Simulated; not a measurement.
## What moves the field gradients of ZrSe2?

Cell of run 1: a computed structure from the Materials Project (it need not be an observed phase).

```yaml
crystal:
  lattice:
    - [3.81115, 0.00000, 0.00000]
    - [-1.90558, 3.30055, 0.00000]
    - [0.00000, 0.00000, 6.39991]
  atoms:
    - { symbol: Zr, position: [0.00000, 0.00000, 0.00000] }
    - { symbol: Se, position: [0.66667, 0.33333, 0.75588] }
    - { symbol: Se, position: [0.33333, 0.66667, 0.24412] }
```

Atom numbers follow the list; atoms alike are taken as one site, whose name carries the number of the first.

Relaxed positions (PBE, cell held):

```
CELL_PARAMETERS angstrom
3.81115 0.00000 0.00000
-1.90558 3.30055 0.00000
0.00000 0.00000 6.39991
ATOMIC_POSITIONS crystal
Zr 0.00000 0.00000 0.00000
Se 0.66667 0.33333 0.75396
Se 0.33333 0.66667 0.24604
```

All runs are DFT with the program (plane waves and PAW, scalar-relativistic unless spin–orbit coupling is named, Γ-centred meshes, Fermi–Dirac smearing where given) in this cell.

Run 1: PBE, atoms as given; 420 eV, 10×10×5 k-points, smearing 0.01 eV.
Run 2: r2SCAN, atoms as given; 500 eV, 10×10×5 k-points, smearing 0.01 eV.
Run 3: PBE, atoms relaxed; 420 eV, 10×10×5 k-points, smearing 0.01 eV.
Run 4: r2SCAN, at the relaxed atoms; 500 eV, 10×10×5 k-points, smearing 0.01 eV.

| run | Zr V_zz (η) | Se V_zz (η) |
| --- | --- | --- |
| 1 | -2.30 (0.00) | -0.58 (0.00) |

The results of the other runs, out of order. V_zz in 10²¹ V/m².

```
result   Zr V_zz (η)   Se V_zz (η)
     A  -2.04 (0.00)  -0.16 (0.00)
     B  -2.38 (0.00)  -0.40 (0.00)
     C  -1.94 (0.00)  -0.36 (0.00)
```

**Question.** Which result belongs to which run?

**Answer.** A is run 4, B is run 3, C is run 2. Taken one at a time, the functional (r2SCAN with its higher cutoff) moves the tensors on these sites by up to 0.36 (largest principal value of the change, on Zr), the positions of the atoms (as given or relaxed) by 0.20 (Se).

Without spin–orbit coupling (the program notes it for Zr) the gradients can shift by some per cent, and by up to a factor of two, as the program warns. In runs 1, 2, 3, 4 the gap is small for the k-mesh or the smearing, and small gradients can still move by 0.1 × 10²¹ V/m² or more.

Timing: 4 timed runs behind this (inputs of 3 atoms) took 9.7 to 24 s of wall time each, on one thread of Arm Neoverse V2. Launch command: `dft run input.yaml --threads 1 --pin off --max-ram 3072MiB --backend cpu --events-out ev --progress --plain --runs-dir out`. The hosts were shared with other jobs. The program was a development build.
